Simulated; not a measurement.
**TlI: how the free axis answers a strain**

TlI, Cmcm, a = 4.664 Å, b = 13.087 Å, c = 5.263 Å. The structure is a COD entry; whether it is the stable form wasn't checked. The program: r2SCAN, PAW, 500 eV, Γ-centred 6×2×4 mesh on 8 atoms, Gaussian smearing 0.02 eV; no spin polarisation. Series: biaxial strain in the a-b plane, c and atoms relaxed; x is the strain in per cent. y is the change of c in per cent of 5.263 Å.

```
x (%) y (%)
 -2.0      ?
 -1.0   1.12
  0.0   0.00
  1.0  -1.06
  2.0  -2.00
```

Question: Fit y = c1 x + c2 x² to the other rows, say what c1 measures, and predict the missing y.

Answer: Least squares on the rows shown. y = −1.085 x + 0.04091 x². With no stress along c, c1 = −(C13 + C23)/C33 = -1.085. At x = -2.0 the fit asked for gives 2.33 %. The run gave 2.27 %, so the fit is 0.06 % too high, 1.4 % of the span of the series, against an rms of 0.01 % on the fitted rows. The row lies outside the fitted range. With a term in x³ added, a fit to the same known rows (none to spare) predicts 2.24 %, a smaller miss on the other side.

Spin–orbit coupling is left out, which can shift energies with elements as heavy as these.

Cost: 5 runs of about 14 core-minutes in all, on Intel Xeon Platinum 8375C (Ice Lake) (shared hosts).